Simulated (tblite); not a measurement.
# How the settings of tblite move a run on Cu₃N

Simulated with tblite 0.8.0. This is a test of settings. The cell began as a measured structure and was relaxed with r2SCAN in plane waves (unnamed code). All runs are without spin polarisation.

It is cubic, Pm-3m (No. 221); a = 3.789 Å in the conventional setting, 13.60 Å³ an atom. Cu has 2 N at 1.89 Å; N has 6 Cu at 1.89 Å.

The base run uses GFN2-xTB on a cluster of 108 atoms.

```python
import json
from ase import Atoms
from ase.build import make_supercell
from ase.units import Bohr, GPa, Hartree
from tblite.interface import Calculator

atoms = Atoms(['Cu', 'Cu', 'Cu', 'N'],
              cell=[[3.78937007, 0.0, 0.0], [0.0, 3.78937007, 0.0], [0.0, 0.0, 3.78937007]],
              scaled_positions=[[0.5, 0.0, 0.0], [0.0, 0.5, 0.0], [0.0, 0.0, 0.5], [0.0, 0.0, 0.0]],
              pbc=True)
cluster = make_supercell(atoms, [[3, 0, 0], [0, 3, 0], [0, 0, 3]])
calc = Calculator('GFN2-xTB', cluster.numbers, cluster.positions / Bohr, lattice=cluster.cell[:] / Bohr, periodic=cluster.pbc)
calc.set('temperature', 0.02 / Hartree)
calc.set('max-iter', 150)
res = calc.singlepoint()
levels = res.get('orbital-energies') * Hartree
nv = round(res.get('orbital-occupations').sum() / 2)
cells = len(cluster) // len(atoms)
out = {'energy_per_cell': res.get('energy') * Hartree / cells, 'homo': levels[nv - 1], 'lumo': levels[nv],
       'stress': (-res.get('virial') * Hartree / cluster.get_volume() / GPa).tolist(), 'charges': res.get('charges')[:len(atoms)].tolist(), 'electrons': 2 * nv / cells}
json.dump(out, open('results.json', 'w'))
for key, value in out.items():
    print(key, value)
```

Command: `python run.py`. It took 12 s on 1 thread of Arm Neoverse V1, with other jobs on the host, peak memory 0.19 GiB.

It converged with a gap of 2.51 eV and a pressure of -14.17 GPa (positive in compression). xTB was fitted to molecules, so gaps, charges and pressures of solids can be far off.

Each further run moved one setting: accuracy (scale of the thresholds); mixer-damping (damping of the charge mixer); cluster (size of the cluster in conventional cells). Changes are from the base run, which isn't itself converged in every setting; energies of another Hamiltonian, functional, basis or charge aren't compared, and those at a high electronic temperature are mostly its entropy term.

```tsv
setting	how it ended	gap change (eV)	energy change (meV/atom)	pressure change (GPa)	time (s)
accuracy = 0.01	converged	0.00	0.0	0.00	13
accuracy = 10.0	converged	0.00	0.0	0.00	11
mixer-damping = 0.7	converged	0.00	0.0	0.00	13
accuracy = 1000.0 (poor on purpose)	converged	0.04	2.8	0.42	9.4
cluster = 1x1x1 (poor on purpose)	converged	1.39	-1428.0	-17.56	1.1
```

accuracy = 0.01 changes nothing that matters here. accuracy = 10.0 changes nothing that matters here. mixer-damping = 0.7 changes nothing that matters here.
